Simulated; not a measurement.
Set up this calculation, as the native input.

```
Task                : single point
Functional          : PBE
Potentials or basis : built-in PAW
Cutoff              : 420 eV (not typed: the program's choice for these potentials)
k mesh              : 8 × 8 × 5
Occupations         : fermi-dirac, width 0.05 eV
Spin                : no spin polarisation
```

TeRh:

```xyz
4
Lattice="3.9900 0.0000 0.0000 -1.9950 3.4554 0.0000 0.0000 0.0000 5.6600" Properties=species:S:1:pos:R:3 pbc="T T T"
Te    1.9950    1.1518    4.2450
Te    0.0000    2.3036    1.4150
Rh    0.0000    0.0000    2.8300
Rh    0.0000    0.0000    0.0000
```

The input as run:

input.yaml

```yaml
crystal:
  lattice:
    - [3.99, 0.0, 0.0]
    - [-1.995, 3.4554413611, 0.0]
    - [0.0, 0.0, 5.66]
  atoms:
    - { symbol: Te, position: [0.6666666667, 0.3333333333, 0.75] }
    - { symbol: Te, position: [0.3333333333, 0.6666666667, 0.25] }
    - { symbol: Rh, position: [0.0, 0.0, 0.5] }
    - { symbol: Rh, position: [0.0, 0.0, 0.0] }
hamiltonian:
  xc: pbe
  pseudopotentials: { kind: paw }
kpoints:
  mp_grid: { grid: [8, 8, 5] }
scf:
  occupations: { method: fermi_dirac, width: 0.05 }
output:
  forces: true
  stress: true
  eigenvalues: true
```

Potentials or basis: built-in PAW.

Run with:

```sh
$ dft run input.yaml --threads 2 --pin off --max-ram 5120MiB --backend cpu --events-out ev --progress --plain --runs-dir out
```

Results of the run:

```json
{"Pressure": "5.8 GPa", "Band gap on the k mesh": "none (metal or under the smearing width)"}
```

It took 3.2 s on 2 threads of Intel(R) Xeon(R) Processor @ 2.70GHz (shared host), peak memory 0.42 GiB.
